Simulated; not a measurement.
## Run times of several calculations on NaH4AuBr4O2

Cell: 48 atoms, space group Pnma, a = 13.320 Å, b = 7.253 Å, c = 9.420 Å, α = 90.00°, β = 90.00°, γ = 90.00°.

All runs are DFT with the program on 1 thread of Intel Xeon Platinum 8488C (Sapphire Rapids) (x86_64; 16 cores open to the job, memory cap 3.0 GiB, no GPU), a shared host.

Question: Rank the runs by wall time, shortest first.
A. relaxation of the ions, PBE, 420 eV, 2×3×3 k-points, smearing 0.02 eV
B. single point, PBE, 420 eV, 2×3×3 k-points, smearing 0.02 eV
C. single point at relaxed positions, r2SCAN, 500 eV, 2×3×3 k-points, smearing 0.02 eV

Answer: B (2 min, 2 GiB), C (3.7 min, 2.8 GiB), A (9.3 min, 2.1 GiB).
